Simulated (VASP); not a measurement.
TbTl under changes of volume

One of the cells (27.110 Å³/atom); the others are scaled copies at fixed shape and fractional positions:

```xyz
2
Lattice="3.7849 0.0000 0.0000 0.0000 3.7849 0.0000 0.0000 0.0000 3.7849" Properties=species:S:1:pos:R:3 pbc="T T T"
Tl    1.8925    1.8925    1.8925
Tb    0.0000    0.0000    0.0000
```

```yaml
Program: VASP 6.6.1
Functional: r2SCAN
Potentials_or_basis: VASP PAW PBE potentials, release 64 (Tl_d, Tb)
Cutoff: 520 eV
k_mesh: 7 × 7 × 7
Occupations: fermi-dirac, width 0.05 eV
Spin: collinear spin, ferromagnetic start
Starting_moments: "[0.0, 6.0] μB"
```

```csv
volume (Å³/atom),energy over the lowest point (meV/atom),pressure (GPa),moment (μB per cell)
24.984,42.55,6.2,6.30
25.516,25.00,4.5,6.29
26.047,?,?,?
27.110,0.52,0.7,6.33
27.642,0.00,-0.4,6.35
28.173,2.74,-1.3,6.36
```

Task: What does the run at 26.047 Å³/atom give?

Result: Energy over the lowest point 12.53 meV/atom; pressure 3.1 GPa; moment 6.30 μB per cell.

Worked out: A Birch-Murnaghan fit of order 3 (a polynomial in V^(-2/3)) to the other rows has its minimum at 27.45 Å³/atom with B0 = V·E''(V) = 51 GPa and B' = 5.0. It gives 12.53 meV/atom at 26.047 Å³/atom, against the run's 12.53, and -dE/dV = 3.1 GPa, against 3.1. A parabola through the other rows of the moment, of slope 0.0158 μB per Å³/atom there, gives 6.30 μB, against the run's 6.30.

Energies are extrapolated to zero smearing.

Caveats: the magnetic or orbital state may not be the lowest; the PAW data sets were made with another functional, which shifts forces and pressure a little; without U or exact exchange the f levels are misplaced, which can close gaps and shift moments and volumes.

Timing: 6 timed runs behind this (r2SCAN equation of state; inputs of 2 atoms) took 2.5 to 3.9 min of wall time each (median 2.9 min), on one MPI rank of Intel Xeon 6975P-C (Granite Rapids). Launch command: `mpirun -np 1 vasp_std > vasp.out`. The hosts were shared with other jobs.
